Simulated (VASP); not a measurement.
# SrH3Pd (Pm-3m) in VASP: notebook

Runs on SrH3Pd. Level: LDA. Tasks: single point.

Everything below comes from runs of VASP 6.6.1. Logs are shortened: lines on timing, memory, paths and dates and some standing lists are left out, and cuts for length are marked.

## Step 1: The crystal as given

Symmetry: Pm-3m, No. 221, cubic system. Conventional cell: a = 3.828 Å, b = 3.828 Å, c = 3.828 Å, α = 90.00°, β = 90.00°, γ = 90.00°. Sr (site symmetry m-3m) is surrounded by 12 H at 2.71 Å. H (site symmetry 4/mmm) has 2 Pd at 1.91 Å as nearest neighbours. Around Pd (site symmetry m-3m) lie 6 H at 1.91 Å.

The cell comes from a database or a generator and needn't be the stable form of this composition.

## Step 2: Single point, LDA

INCAR

```
SYSTEM = SrH3Pd
  PREC = Accurate
  ENCUT = 520
  EDIFF = 1E-6
  ISMEAR = -1
  SIGMA = 0.15
  LREAL = .FALSE.
  LASPH = .TRUE.
  NELM = 60
  ALGO = Normal
  ISIF = 2
  LWAVE = .FALSE.
  LCHARG = .FALSE.
  GGA = CA
  NBANDS = 20
```

KPOINTS

```
Automatic mesh
0
G
  6 6 6
  0 0 0
```

POSCAR

```
SrH3Pd
1.0
    3.8281930000      0.0000000000      0.0000000000
    0.0000000000      3.8281930000      0.0000000000
    0.0000000000      0.0000000000      3.8281930000
Sr H Pd
1 3 1
Direct
    0.5000000000      0.5000000000      0.5000000000
    0.5000000000      0.0000000000      0.0000000000
    0.0000000000      0.5000000000      0.0000000000
    0.0000000000      0.0000000000      0.5000000000
    0.0000000000      0.0000000000      0.0000000000
```

Potentials or basis: VASP PAW LDA potentials, release 64 (Sr_sv, H, Pd).

Run with:

```bash
$ cat potpaw_LDA.64/Sr_sv/POTCAR potpaw_LDA.64/H/POTCAR potpaw_LDA.64/Pd/POTCAR > POTCAR
$ mpirun -np 1 vasp_std > vasp.out
```

OUTCAR:

```text
SYSTEM = SrH3Pd
   PREC = Accurate
   ENCUT = 520
   EDIFF = 1E-6
   ISMEAR = -1
   LREAL = .FALSE.
   LASPH = .TRUE.
   NELM = 60
   ISIF = 2
   GGA = CA

 ion  position               nearest neighbor table
   1  0.500  0.500  0.500-   2 2.71   3 2.71   4 2.71   2 2.71   3 2.71   2 2.71   4 2.71   2 2.71
                             3 2.71   4 2.71   3 2.71   4 2.71   5 3.32   5 3.32   5 3.32   5 3.32
   2  0.500  0.000  0.000-   5 1.91   5 1.91   1 2.71   1 2.71   1 2.71   1 2.71
   3  0.000  0.500  0.000-   5 1.91   5 1.91   1 2.71   1 2.71   1 2.71   1 2.71
   4  0.000  0.000  0.500-   5 1.91   5 1.91   1 2.71   1 2.71   1 2.71   1 2.71
   5  0.000  0.000  0.000-   2 1.91   3 1.91   4 1.91   4 1.91   3 1.91   2 1.91   1 3.32   1 3.32
                             1 3.32   1 3.32   1 3.32   1 3.32   1 3.32   1 3.32

  LATTYP: Found a simple cubic cell.
 ALAT       =     3.8281930000

  Lattice vectors:

 A1 = (   3.8281930000,   0.0000000000,   0.0000000000)
 A2 = (   0.0000000000,   3.8281930000,   0.0000000000)
 A3 = (   0.0000000000,   0.0000000000,   3.8281930000)

Analysis of symmetry for initial positions (statically):
=====================================================================
 Subroutine PRICEL returns:
 Original cell was already a primitive cell.

 Routine SETGRP: Setting up the symmetry group for a
 simple cubic supercell.

 Subroutine GETGRP returns: Found 48 space group operations
 (whereof 48 operations were pure point group operations)
 out of a pool of 48 trial point group operations.

The static configuration has the point symmetry O_h .

Analysis of symmetry for dynamics (positions and initial velocities):
=====================================================================
 Subroutine PRICEL returns:
 Original cell was already a primitive cell.

 Routine SETGRP: Setting up the symmetry group for a
 simple cubic supercell.

 Subroutine GETGRP returns: Found 48 space group operations
 (whereof 48 operations were pure point group operations)
 out of a pool of 48 trial point group operations.

The dynamic configuration has the point symmetry O_h .

 Subroutine INISYM returns: Found 48 space group operations
 (whereof 48 operations are pure point group operations),
 and found     1 'primitive' translations

----------------------------------------------------------------------------------------

                                     Primitive cell

  volume of cell :      56.1024

  direct lattice vectors                    reciprocal lattice vectors
     3.828193000  0.000000000  0.000000000     0.261219850  0.000000000  0.000000000
     0.000000000  3.828193000  0.000000000     0.000000000  0.261219850  0.000000000
     0.000000000  0.000000000  3.828193000     0.000000000  0.000000000  0.261219850

  length of vectors
     3.828193000  3.828193000  3.828193000     0.261219850  0.261219850  0.261219850

  position of ions in fractional coordinates (direct lattice)
     0.500000000  0.500000000  0.500000000
     0.500000000  0.000000000  0.000000000
     0.000000000  0.500000000  0.000000000
     0.000000000  0.000000000  0.500000000
     0.000000000  0.000000000  0.000000000

  ion indices of the primitive-cell ions
   primitive index   ion index
                 1           1
                 2           2
                 3           3
                 4           4
                 5           5

----------------------------------------------------------------------------------------

 KPOINTS: Automatic mesh

Automatic generation of k-mesh.
 Grid dimensions read from file:
 generate k-points for:    6    6    6

 Generating k-lattice:

  Cartesian coordinates                     Fractional coordinates (reciprocal lattice)
     0.043536642  0.000000000  0.000000000     0.166666667  0.000000000  0.000000000
     0.000000000  0.043536642  0.000000000     0.000000000  0.166666667  0.000000000
     0.000000000  0.000000000  0.043536642     0.000000000  0.000000000  0.166666667

  Length of vectors
     0.043536642  0.043536642  0.043536642

  Shift w.r.t. Gamma in fractional coordinates (k-lattice)
     0.000000000  0.000000000  0.000000000

 Subroutine IBZKPT returns following result:
 ===========================================

 Found     20 irreducible k-points:

 Following reciprocal coordinates:
            Coordinates               Weight
  0.000000  0.000000  0.000000      1.000000
  0.166667  0.000000  0.000000      6.000000
  0.333333  0.000000  0.000000      6.000000
  0.500000  0.000000  0.000000      3.000000
  0.166667  0.166667  0.000000     12.000000
  0.333333  0.166667  0.000000     24.000000
[... 12 lines left out ...]
  0.500000  0.500000  0.333333      6.000000
  0.500000  0.500000  0.500000      1.000000
   k-points           NKPTS =     20   k-points in BZ     NKDIM =     20   number of bands    NBANDS=     20
   number of dos      NEDOS =    301   number of ions     NIONS =      5
   total plane-waves  NPLWV =  21952
   dimension x,y,z NGX =    28 NGY =   28 NGZ =   28
   dimension x,y,z NGXF=    56 NGYF=   56 NGZF=   56
   ions per type =               1   3   1
   NGX,Y,Z   is equivalent  to a cutoff of  12.16, 12.16, 12.16 a.u.
   NGXF,Y,Z  is equivalent  to a cutoff of  24.32, 24.32, 24.32 a.u.
 SYSTEM =  SrH3Pd
   PREC   = accura    normal or accurate (medium, high low for compatibility)
   ISTART =      0    job   : 0-new  1-cont  2-samecut
   ICHARG =      2    charge: 1-file 2-atom 10-const
   ISPIN  =      1    spin polarized calculation?
   LNONCOLLINEAR =      F non collinear calculations
   LSORBIT =      F    spin-orbit coupling
   LASPH  =      T    aspherical Exc in radial PAW
   ENCUT  =  520.0 eV  38.22 Ry    6.18 a.u.   7.12  7.12  7.12*2*pi/ulx,y,z
   NELM   =     60;   NELMIN=  2; NELMDL= -5     # of ELM steps
   EDIFF  = 0.1E-05   stopping-criterion for ELM
   LREAL  =      F    real-space projection
   EDIFFG = 0.1E-04   stopping-criterion for IOM
   NSW    =      0    number of steps for IOM
   IBRION =     -1    ionic relax: 0-MD 1-quasi-New 2-CG
   NFREE  =      0    steps in history (QN), initial steepest desc. (CG)
   ISIF   =      2    stress and relaxation
   ISYM   =      2    0-nonsym 1-usesym 2-fastsym
   POTIM  = 0.5000    time-step for ionic-motion
   TEBEG  =    0.0;   TEEND  =   0.0 temperature during run
   PSTRESS=    0.0 pullay stress
   NELECT =      23.0000    total number of electrons
   NUPDOWN=      -1.0000    fix difference up-down
   EMIN   =  10.00;   EMAX   =-10.00  energy-range for DOS
   EFERMI =   0.00;   METHOD = LEGACY
   ISMEAR =    -1;   SIGMA  =   0.15  broadening in eV -4-tet -1-fermi 0-gaus
   EFERMI_NEDOS =   21; number of points for ismear=-14 and -15
   IALGO  =     38    algorithm
   IMIX   =      4    mixing-type and parameters
     AMIX     =   0.40;   BMIX     =  1.00
     AMIX_MAG =   1.60;   BMIX_MAG =  1.00
  volume/ion in A,a.u.               =      11.22        75.72
  Fermi-wavevector in a.u.,A,eV,Ry     =   1.216159  2.298207 20.123591  1.479042
  Thomas-Fermi vector in A             =   2.351522
   LORBIT       =      0    0 simple, 1 ext, 2 COOP (PROOUT), +10 PAW based schemes
   GGA     = CA    functional components
   LHFCALC =     F    Hartree Fock is set to
   AEXX    =    0.0000 exact exchange contribution
   IVDW    =     0    specifies the selected vdW correction
   LEPSILON=     F    determine dielectric tensor
   LRPA    =     F    only Hartree local field effects (RPA)
 non-spin polarized calculation
  energy-cutoff  :      520.00
  volume of cell :       56.10
 maximum number of plane-waves:      1532
   NGX = 15   NGY = 15   NGZ = 15

 number of electron      23.0000005 magnetization

 Free energy of the ion-electron system (eV)
  ---------------------------------------------------
  ext. energy  EPLUGINS =         0.00000000
  ---------------------------------------------------
  free energy    TOTEN  =       -22.00009475 eV

  energy without entropy =      -21.92734813  energy(sigma->0) =      -21.96372144

 E-fermi :   5.3370     XC(G=0): -10.7547

 val. band max:        4.1292339852   @ k =   0.3333   0.3333   0.0000
 cond. band min:       5.3651634514   @ k =   0.5000   0.1667   0.1667
 fundamental gap:      1.2359294661
 Fermi energy:         5.3370268308

 k-point     1 :       0.0000    0.0000    0.0000
  band No.  band energies     occupation
      1     -30.2983      2.00000
      2     -12.3281      2.00000
      3     -12.3281      2.00000
      4     -12.3281      2.00000
      5      -3.6661      2.00000
      6      -1.5312      2.00000
[... 12 lines left out ...]
     19      10.9276      0.00000
     20      10.9276      0.00000

 k-point     2 :       0.1667    0.0000    0.0000
  band No.  band energies     occupation
      1     -30.2922      2.00000
      2     -12.4440      2.00000
      3     -12.3207      2.00000
      4     -12.3207      2.00000
      5      -3.3134      2.00000
      6      -1.4637      2.00000
[... 12 lines left out ...]
     19      12.0950      0.00000
     20      12.0950      0.00000

 k-point     3 :       0.3333    0.0000    0.0000
  band No.  band energies     occupation
      1     -30.2799      2.00000
      2     -12.6634      2.00000
      3     -12.3058      2.00000
      4     -12.3058      2.00000
      5      -2.4637      2.00000
      6      -1.3215      2.00000
[... 12 lines left out ...]
     19      13.8537      0.00000
     20      13.8537      0.00000

 k-point     4 :       0.5000    0.0000    0.0000
  band No.  band energies     occupation
      1     -30.2738      2.00000
      2     -12.7677      2.00000
      3     -12.2983      2.00000
      4     -12.2983      2.00000
      5      -1.9178      2.00000
      6      -1.2461      2.00000
[... 12 lines left out ...]
     19      14.6267      0.00000
     20      15.4477      0.00000

 k-point     5 :       0.1667    0.1667    0.0000
  band No.  band energies     occupation
      1     -30.2862      2.00000
      2     -12.4474      2.00000
      3     -12.4149      2.00000
      4     -12.3126      2.00000
      5      -2.9917      2.00000
      6      -1.3532      2.00000
[... 12 lines left out ...]
     19      12.0815      0.00000
     20      13.0029      0.00000

 k-point     6 :       0.3333    0.1667    0.0000
  band No.  band energies     occupation
      1     -30.2743      2.00000
      2     -12.6423      2.00000
      3     -12.4044      2.00000
      4     -12.2963      2.00000
      5      -2.2530      2.00000
      6      -1.1933      2.00000
[... 12 lines left out ...]
     19      13.8827      0.00000
     20      14.3207      0.00000

 k-point     7 :       0.5000    0.1667    0.0000
  band No.  band energies     occupation
      1     -30.2683      2.00000
      2     -12.7415      2.00000
      3     -12.3926      2.00000
      4     -12.2882      2.00000
      5      -1.8501      2.00000
      6      -1.0668      2.00000
[... 12 lines left out ...]
     19      14.0798      0.00000
     20      15.5294      0.00000
[... 185 lines left out ...]
 k-point    16 :       0.5000    0.5000    0.1667
  band No.  band energies     occupation
      1     -30.2462      2.00000
      2     -12.6463      2.00000
      3     -12.6463      2.00000
      4     -12.3461      2.00000
      5      -1.6815      2.00000
      6       0.7016      2.00000
[... 12 lines left out ...]
     19      12.2651      0.00000
     20      12.6975      0.00000

 k-point    17 :       0.3333    0.3333    0.3333
  band No.  band energies     occupation
      1     -30.2463      2.00000
      2     -12.5633      2.00000
      3     -12.5405      2.00000
      4     -12.5405      2.00000
      5      -0.8303      2.00000
      6      -0.3806      2.00000
[... 12 lines left out ...]
     19      12.3940      0.00000
     20      13.9730      0.00000

 k-point    18 :       0.5000    0.3333    0.3333
  band No.  band energies     occupation
      1     -30.2407      2.00000
      2     -12.6342      2.00000
      3     -12.5369      2.00000
      4     -12.5267      2.00000
      5      -0.6961      2.00000
      6      -0.4422      2.00000
[... 12 lines left out ...]
     19      12.3412      0.00000
     20      13.2922      0.00000

 k-point    19 :       0.5000    0.5000    0.3333
  band No.  band energies     occupation
      1     -30.2352      2.00000
      2     -12.6159      2.00000
      3     -12.6159      2.00000
      4     -12.5176      2.00000
      5      -0.6883      2.00000
      6       0.3574      2.00000
[... 12 lines left out ...]
     19      12.3610      0.00000
     20      12.3610      0.00000

 k-point    20 :       0.5000    0.5000    0.5000
  band No.  band energies     occupation
      1     -30.2297      2.00000
      2     -12.6006      2.00000
      3     -12.6006      2.00000
      4     -12.6006      2.00000
      5       0.2017      2.00000
      6       0.2017      2.00000
[... 12 lines left out ...]
     19      12.1621      0.00000
     20      12.2129      0.00000

------------------------ aborting loop because EDIFF is reached ----------------------------------------

  FORCE on cell =-STRESS in cart. coord.  units (eV):
  Direction    XX          YY          ZZ          XY          YZ          ZX
  --------------------------------------------------------------------------------------
  -------------------------------------------------------------------------------------
  Total       -1.6419217     -1.6419217     -1.6419217      0.0000000      0.0000000     -0.0000000
  in kB      -46.8901416    -46.8901416    -46.8901416      0.0000000      0.0000000     -0.0000000
  external PRESSURE =     -46.8901416 kB  Pullay stress =       0.0000000 kB

 VOLUME and BASIS-vectors are now :
 -----------------------------------------------------------------------------
  energy-cutoff  :      520.00
  volume of cell :       56.10
      direct lattice vectors                 reciprocal lattice vectors
     3.828193000  0.000000000  0.000000000     0.261219850  0.000000000  0.000000000
     0.000000000  3.828193000  0.000000000     0.000000000  0.261219850  0.000000000
     0.000000000  0.000000000  3.828193000     0.000000000  0.000000000  0.261219850

 POSITION                                       TOTAL-FORCE (eV/Angst)
 -----------------------------------------------------------------------------------
      1.91410      1.91410      1.91410         0.000000      0.000000      0.000000
      1.91410      0.00000      0.00000         0.000000      0.000000      0.000000
      0.00000      1.91410      0.00000         0.000000      0.000000      0.000000
      0.00000      0.00000      1.91410         0.000000      0.000000      0.000000
      0.00000      0.00000      0.00000         0.000000      0.000000      0.000000
 -----------------------------------------------------------------------------------
    total drift:                               -0.000000      0.000000      0.000000

  FREE ENERGIE OF THE ION-ELECTRON SYSTEM (eV)
  ---------------------------------------------------
  free  energy   TOTEN  =       -22.0000947503 eV

  energy  without entropy=      -21.9273481303  energy(sigma->0) =      -21.96372144
```

Run time: 15 s. Hardware: 1 thread of Intel Xeon 6975P-C (Granite Rapids), shared host; peak memory 0.14 GiB.

Results:

| Quantity | Value |
| --- | --- |
| Free energy | -22.0001 eV |
| Pressure | -4.7 GPa |
| Band gap on the k mesh | none (metal or under the smearing width) |

(Continued in part 2 of 2.)
